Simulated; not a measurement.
# Zr (P6_3/mmc): PBEsol against r²SCAN

```
CELL_PARAMETERS angstrom
3.18352 0.00000 0.00000
-1.59176 2.75701 0.00000
0.00000 0.00000 5.11846
ATOMIC_POSITIONS crystal
Zr 0.33333 0.66667 0.25000
Zr 0.66667 0.33333 0.75000
```

This cell (22.46 Å³ an atom) was relaxed by PAW under PBEsol, and each functional gets its own cell relaxed so. Quantity: elastic moduli (Hill averages, relaxed ions; θ_D from sound speeds over directions).

Runs: (1) PBEsol, all-electron LAPW, scalar-relativistic; k mesh 16×16×8, strains of ±0.008, Fermi-Dirac smearing of 0.080 eV, basis error target 1 meV/atom. (2) r²SCAN, all-electron LAPW, scalar-relativistic; k mesh 16×16×10, strains of ±0.005, Fermi-Dirac smearing of 0.050 eV, basis error target 0.5 meV/atom.

Under PBEsol: B = 98.7 GPa, G = 30.3 GPa, C11 = 140 GPa, C33 = 174 GPa, C44 = 23.0 GPa, ν = 0.361, θ_D = 250 K.

Problem. Which way does r²SCAN move the volume, and by how much?

Solution. a = 3.244, c = 5.156 Å, 23.49 Å³ an atom: 4.6 % larger.

Problem. What does r²SCAN give for these quantities?

Solution. 

```json
{"quantity": "B", "PBEsol": "98.7 GPa", "r²SCAN": "95.4 GPa", "change": "-3 %"}
{"quantity": "G", "PBEsol": "30.3 GPa", "r²SCAN": "40.9 GPa", "change": "+35 %"}
{"quantity": "C11", "PBEsol": "140 GPa", "r²SCAN": "153 GPa", "change": "+9 %"}
{"quantity": "C33", "PBEsol": "174 GPa", "r²SCAN": "173 GPa", "change": "under 1 %"}
{"quantity": "C44", "PBEsol": "23.0 GPa", "r²SCAN": "33.8 GPa", "change": "+47 %"}
{"quantity": "ν", "PBEsol": "0.361", "r²SCAN": "0.312", "change": "-13 %"}
{"quantity": "θ_D", "PBEsol": "250 K", "r²SCAN": "292 K", "change": "+17 %"}
```

Caveats: responses of metals move with mesh and smearing; elastic stability says nothing of phonons or of other phases.

Wall times with 2 atoms in the input: PBEsol elastic-constant run, 25 min on one thread of Intel Xeon 6975P-C (Granite Rapids); r2SCAN elastic-constant run, 68 min on one thread of Arm Neoverse V1. Launch command of the longer: `dft run input.yaml --threads 1 --pin off --max-ram 2560MiB --backend cpu --events-out ev --progress --plain --runs-dir out`. Each time covers all that its run computed. The hosts were shared, so the times are rough. The program was a development build.
